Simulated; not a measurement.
Field gradients along an isostructural series (P-3m1)

All values are calculated (DFT, PBE, plane waves and PAW, scalar-relativistic, 420 eV cutoff), not measured. The cells come from the COD and the Materials Project (computed, not necessarily observed phases), with the atoms as given or relaxed (PBE, cell held). Calculated pressures reach 4 GPa in size and forces 0.2 eV/Å in them. Spin–orbit coupling is left out, which moves gradients at and beside heavy atoms (Ba, Ta) by some per cent and at some sites by far more. All compounds take space group P-3m1 with the same Wyckoff sites and nearly the same cell shape, and differ in the element M (Mg, Zn, Ca). Sites are named by their Wyckoff letter. V_zz in 10²¹ V/m².

```
 M    compound        source  cell edges (Å)  first shell of Ba on a  Ba on a: V_zz (η)  Ba on d: V_zz (η)  O on i: V_zz (η)
Mg  Ba3MgTa2O9  COD, relaxed    5.774, 7.094     12 O at 2.87–2.89 Å       -1.07 (0.00)        0.78 (0.00)       0.43 (0.65)
Zn  Ba3Ta2ZnO9            MP    5.852, 7.185     12 O at 2.91–2.93 Å                  ?                  ?                 ?
Ca  Ba3CaTa2O9            MP    5.973, 7.368     12 O at 2.95–2.99 Å        0.24 (0.00)        0.54 (0.00)      -1.13 (0.07)
```

Q: Estimate the values withheld for Ba3Ta2ZnO9.

A: Ba on a: -1.20 (0.00); Ba on d: 0.74 (0.00); O on i: 2.09 (0.02).

Run times: 3 timed runs behind this (inputs of 15 atoms) needed 16 to 74 s of wall time each, on one thread of various Arm Neoverse and Intel Xeon processors. Launch command: `dft run input.yaml --threads 1 --pin off --max-ram 2560MiB --backend cpu --events-out ev --progress --plain --runs-dir out`. The hosts were shared, so the times are rough. The program was a development build.
